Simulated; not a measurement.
# Computed properties of Ce

```
Ce
1.0
     1.57511   -3.08629    0.00000
     1.57511    3.08629    0.00000
     0.00000    0.00000    5.22098
Ce
2
Direct
  0.90315 0.09685 0.75000
  0.09685 0.90315 0.25000
```

Atom numbers follow the list: Ce1, Ce2.

Structure from Materials Project entry mp-64 (possibly hypothetical), not relaxed further.

Semilocal functionals without a Hubbard term describe localised f shells poorly; where the shell is localised, the real material differs.

No spin–orbit coupling, which matters for the heavy atoms here.

Level of theory: DFT, r2SCAN, all-electron LAPW, scalar-relativistic.

Numerical set-up: a Γ-centred 12×12×7 k mesh, Fermi–Dirac smearing of 0.05 eV, basis error target 0.5 meV/atom, no spin polarisation.

- Band gap: none: bands cross the Fermi level, a metal
- Largest force: 0.021 eV/Å on Ce1
- Pressure at this cell: -0.07 GPa
- Volume per atom: 171.3 bohr³

(1) Predict this quantity. Density of states at the Fermi level (0.2 eV bin).

(2) Give the computed value. Stress xx, yy, zz (compression positive).

## Answers

(1) 4.15 states/eV per cell.

(2) -0.12, 0.20, -0.30 GPa.

Run time: the run behind this (2 atoms in its input) took 5.1 min of wall time on one thread (processor not recorded). The program was a development build.
